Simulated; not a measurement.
## BaTiO3 with a Ba vacancy: Gradients around a point defect

Defect: a Ba vacancy, cell charge -2, 19 atoms; a supercell of BaTiO3 (cubic perovskite type, Pm-3m) built from a refined structure from the COD, with all atoms left at the host's positions.

Space group Im-3m (No. 229); a = 8.0120 Å.

| site | Wyckoff | site symmetry | x | y | z |
| --- | --- | --- | --- | --- | --- |
| Ba | 6b | 4/mm.m | 0.5000 | 0.5000 | 0.0000 |
| Ti | 8c | .-3m | 0.2500 | 0.2500 | 0.2500 |
| O | 24h | m.m2 | 0.5000 | 0.2500 | 0.2500 |

One atom of each set is listed; the run and its k-mesh use a cell of 19 atoms with edges of 6.94, 6.94, 6.94 Å.

The vacancy sits at fractional position (0.5000, 0.5000, 0.5000).

The numbers come from a DFT calculation (PBE, plane waves and PAW, scalar-relativistic, 420 eV cutoff, Γ-centred 3×3×3 k-points, Fermi–Dirac smearing 0.01 eV, cell charge -2).

V_zz is the principal component of the electric field gradient with the largest magnitude, η = (V_xx − V_yy)/V_zz and C_Q = eQV_zz/h.

Moments used: Q(17O) = -25.58 mb; Q(47Ti) = 302.0 mb; Q(137Ba) = 236.0 mb.

The last gradient column comes from a run on the pure host: its own cell of 5 atoms at the same lattice, PBE, 8×8×8 k-points, atoms as given. Small differences can come from the two k-meshes.

Task: What gradients do the nuclei at and around the defect feel?

Result: The run is not spin-polarised.

```tsv
site	atoms alike	distance (Å)	V_zz (10²¹ V/m²)	η	C_Q (MHz)	V_zz (η) in the pure host
O	12	2.83	2.84	0.49	-1.76	2.60 (0.00)
Ti	4	3.47	-0.083	0.00	-0.603	0.00
Ba	3	4.01	-2.13	0.00	-12.2	0.00
```

Against the pure host, among the host's own atoms, the gradient tensor moves most on Ba at 4.01 Å, by 2.13 along its most changed direction (V_zz from 0.00 to -2.13).

The defect repeats with the cell of 19 atoms, so it feels its images. Ti and Ba lie about as near to a second image as to the first, so V_zz and η there (zeros too) aren't those beside a lone defect. This high-symmetry form of BaTiO3 is unstable when cold, to polar off-centring of Ti. The symmetry of the cell holds that distortion back, wholly or in part, and it would change the field gradients, the more the larger the distortion. A uniform background compensates the cell's charge. Without spin–orbit coupling (the program notes it for Ba) the gradients can shift by some per cent, and by up to a factor of two, as the program warns. The cell keeps the host's lattice, and with the defect in it the PBE pressure is -10 GPa (in a charged cell this depends on the convention for the mean potential). The neighbours have not yet relaxed around the defect (largest force 0.55 eV/Å), and relaxing can change the values around it severalfold.

Time and hardware: two timed runs behind this (inputs of 5 to 19 atoms) took 13 s of wall time each, on one thread of Arm Neoverse N1 or Arm Neoverse V2. Launch command: `dft run input.yaml --threads 1 --pin off --max-ram 3072MiB --backend cpu --events-out ev --progress --plain --runs-dir out`. The machines were shared, and the program was a development build.
